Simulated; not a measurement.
**Defects and dopants in EuMg2Bi2**

Calculated with a plane-wave PAW code (scalar-relativistic, PAW set soft_2), not measured. The host crystal, relaxed (Kohn–Sham gap 0.00 eV):

```yaml
crystal:
  lattice:
    - [4.83631, 0.00000, 0.00000]
    - [-2.41816, 4.18837, 0.00000]
    - [0.00000, 0.00000, 7.84880]
  atoms:
    - { symbol: Eu, position: [0.00000, 0.00000, 0.00000] }
    - { symbol: Mg, position: [0.66667, 0.33333, 0.62876] }
    - { symbol: Mg, position: [0.33333, 0.66667, 0.37124] }
    - { symbol: Bi, position: [0.66667, 0.33333, 0.24647] }
    - { symbol: Bi, position: [0.33333, 0.66667, 0.75353] }
```

Atoms are relaxed in small periodic supercells at the host's cell. Formation energies are those of the neutral defect, with atoms from and to the elements' standard states and no corrections; they are left out where an element with a U changes, an open 4f shell is known to end too high at times, atoms moved far or the cell holds a carrier in a band. Distances are those to the atoms of the nearest element, out to 1.25 times the shortest (mean and range); atoms of other elements can lie among them. They are left out where the atom moved off its site or the cell is too small to hold the shell. Moments under 0.05 μB aren't shown.

| defect | method | host atoms | formation energy (eV) | nearest element, host → defect (Å) |
| --- | --- | --- | --- | --- |
| Mg vacancy | PBE | 20 | 1.27 | 4 Bi: 2.97 (2.96 to 3.00) → 2.95 (2.88 to 3.17) |
| Eu vacancy | PBE | 20 | 2.84 | 6 Bi: 3.40 → 3.36 |
| Bi vacancy | PBE | 20 | 2.65 | 4 Mg: 2.97 (2.96 to 3.00) → 2.73 (2.69 to 2.80) |

Among the PBE rows the formation energy rises in the order Mg vacancy (1.27), Bi vacancy (2.65), Eu vacancy (2.84).

Caveats: 4f shell without a U, which puts 4f levels too near the Fermi level; one start alone; open f or d shells may hold a state above the lowest; small cells.

Wall time of the runs, where recorded: PBE cell relaxation (3 runs, 5 atoms), 19 to 26 s each; PBE single point (3 runs, 20 atoms), 21 to 39 s each; PBE relaxation (3 runs, 19 atoms), 3.5 to 8.9 min each. They ran on 8 threads of Arm Neoverse V2 or Intel Xeon Platinum 8488C (Sapphire Rapids). Launch command: `dft run input.yaml --threads 8 --pin off --max-ram 14336MiB --backend cpu --events-out ev --progress --plain --runs-dir out`. The times give a sense of scale, and aren't a controlled comparison. The machines were shared with other jobs. The program was a development build.
